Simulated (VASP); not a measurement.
Here is a VASP 6.6.1 calculation.

File INCAR:

```
  PREC = Accurate
  ENCUT = 520
  EDIFF = 1E-7
  ISMEAR = 0
  SIGMA = 0.05
  LREAL = F
  LASPH = T
  NELM = 60
  ALGO = Fast
  ISIF = 2
  LWAVE = F
  LCHARG = F
  NBANDS = 28
```

The input KPOINTS:

```
Automatic mesh
0
Gamma
  6 6 4
```

POSCAR

```
TlBr
1.0
    0.0000000000     -3.2120505860     -3.2120505860
    0.0000000000      3.2120505860     -3.2120505860
    6.4241011720      0.0000000000      0.0000000000
Tl Br
2 2
Direct
    0.5000000000      0.5000000000      0.5000000000
    0.0000000000      0.0000000000      0.0000000000
    0.5000000000      0.5000000000      0.0000000000
    1.0000000000      0.0000000000      0.5000000000
```

Potentials or basis: VASP PAW LDA potentials, release 64 (Tl_d, Br).

The run is started by

```sh
$ cat potpaw_LDA.64/Tl_d/POTCAR potpaw_LDA.64/Br/POTCAR > POTCAR
$ mpirun -np 1 vasp_std > vasp.out
```

Q: What does it give for the pressure?

A: 0.0 GPa.

Q: Estimate the band gap on the k mesh.

A: 1.47 eV.

Caveat: spin-orbit coupling is left out, which as a rule narrows the gap of such compounds by several tenths of an eV; the run breaks the cell's symmetry a little. A k mesh can miss the band edges.

Cost: the LDA single point behind this (4 atoms in its input) took 61 s on one MPI rank of Intel Xeon Platinum 8488C (Sapphire Rapids). The host was shared, so the time is rough.
